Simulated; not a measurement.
SiH₈N₂F₆: which input changes reach the field gradients?

Cell: a structure deposited in the COD, ions relaxed with PBE at fixed cell.

Space group P6_3mc (No. 186); a = 5.8955, c = 9.5990 Å, γ = 120.00°.

```csv
site,Wyckoff,site symmetry,x,y,z
Si,2b,3m.,0.3333,0.6667,0.2436
H3,6c,.m.,0.5715,0.1430,0.4034
H9,6c,.m.,0.8093,0.9047,0.5541
H15,2b,3m.,0.6667,0.3333,0.2612
H17,2a,3m.,0.0000,0.0000,0.6962
N19,2b,3m.,0.6667,0.3333,0.3683
N21,2a,3m.,0.0000,0.0000,0.5891
F23,6c,.m.,0.0583,0.5292,0.1409
F29,6c,.m.,0.1955,0.3911,0.3478
```

One atom of each set is listed.

Reference run. The numbers come from a DFT calculation (PBE, plane waves and PAW, scalar-relativistic, 420 eV cutoff, Γ-centred 4×4×3 k-points, Fermi–Dirac smearing 0.02 eV).

It gives V_zz (10²¹ V/m²) F29 11.86 (η 0.09), H15 3.15 (η 0.00), N21 0.14 (η 0.00), among others. Each of these runs changes the input as listed (caps on SCF iterations aside):

A. hamiltonian.hubbard: not typed → {sites: [{species: F, l: p, u_eff: 40.0}]}
B. scf.lower_state_search: not typed → off; accuracy: not typed → low
C. scf.mixing: not typed → {algorithm: broyden, beta: 1.0, ndim: 1, preconditioner: none}
D. scf.occupations.width: 0.02 → 0.05

Task: How does each run end, and how far do the gradients move?

Result: 

```csv
run,F29 V_zz (η),H15 V_zz (η),N21 V_zz (η),"largest change of a gradient tensor, all atoms",note
A,5.07 (0.02),3.11 (0.00),0.20 (0.00),6.83,converged
B,11.86 (0.09),3.15 (0.00),0.14 (0.00),0.00,converged
C,11.87 (0.09),3.15 (0.00),0.14 (0.00),0.00,converged
D,11.86 (0.09),3.15 (0.00),0.14 (0.00),0.00,converged
```

Run A moves them most, on F29 (V_zz from 11.86 to 5.07). Run A holds an enormous U, so its numbers aren't properties of the crystal. Run C holds mixing far too strong, which doesn't reach the result here.

On the reference run: The lattice is static: at room temperature ammonium may turn and average the couplings of its hydrogen.

Cost: 5 timed runs behind this (inputs of 34 atoms) needed 20 to 86 s of wall time each (median 22 s), on one thread of Intel Xeon Platinum 8488C (Sapphire Rapids). Launch command: `dft run input.yaml --threads 1 --pin off --max-ram 3072MiB --backend cpu --events-out ev --progress --plain --runs-dir out`. The hosts were shared with other jobs. The program was a development build.
